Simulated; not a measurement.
SrGaSnH: computed DOS

```
Sr Ga Sn H
1.0
     4.48290    0.00000    0.00000
    -2.24145    3.88231    0.00000
     0.00000    0.00000    5.19120
Sr Ga Sn H
1 1 1 1
Direct
  0.00000 0.00000 0.00000
  0.66667 0.33333 0.60060
  0.33333 0.66667 0.45210
  0.66667 0.33333 0.93660
```

The cell comes from COD entry 4124022, which wasn't checked; take it as a given geometry.

Spin–orbit coupling is left out, though it moves levels of the heavy atoms by tenths of an eV or more.

Method: DFT, LDA, all-electron LAPW, scalar-relativistic.

Settings: a Γ-centred 7×7×5 k mesh, Fermi–Dirac smearing of 0.03 eV, basis error target 1 meV/atom, no spin polarisation.

States per eV and cell, averaged over 0.6 eV, from -5.9 to 3.5 eV, with energies (bin centres) from the valence-band top; empty bins are left out. The partial columns, the largest 3 alone, are projections on Löwdin-orthogonalised atomic shells (those that the program's projection atoms carry: the occupied ones and, for some elements, an empty d or f shell; other empty shells have no column), summed over atoms of an element. Weights on diffuse s and p shells depend on that basis and aren't pure angular character.

```tsv
E (eV)	total	Sn 5p	Ga 4p	H 1s
-5.7	0.90	0.05	0.22	0.27
-5.1	0.17	0.01	0.04	0.06
-4.5	0.01	0.00	0.00	0.00
-3.9	1.26	0.35	0.42	0.32
-3.3	1.40	0.45	0.46	0.28
-2.7	1.15	0.46	0.41	0.08
-2.1	1.45	0.67	0.50	0.05
-1.5	2.87	1.73	0.58	0.15
-0.9	1.72	1.00	0.37	0.14
-0.3	0.12	0.06	0.05	0.00
0.3	0.07	0.01	0.01	0.00
0.9	1.27	0.22	0.28	0.07
1.5	2.70	0.48	0.51	0.13
2.1	2.41	0.30	0.53	0.08
2.7	3.41	0.48	0.50	0.09
3.3	3.42	0.42	0.54	0.05
```

Problem. Which of the resolved shells contributes most in the top eV of the valence band?

Solution. Sn 5p, with 52 % of all states there; Ga 4p follows with 32 %.

Time and hardware: the run behind this (4 atoms in its input) needed 62 s of wall time on one thread of Intel Xeon 6975P-C (Granite Rapids), with a peak memory of 0.56 GiB. Launch command: `dft run input.yaml --threads 1 --pin off --max-ram 4096MiB --backend cpu --events-out ev --progress --plain --runs-dir out`. The host was shared with other jobs. The program was a development build.
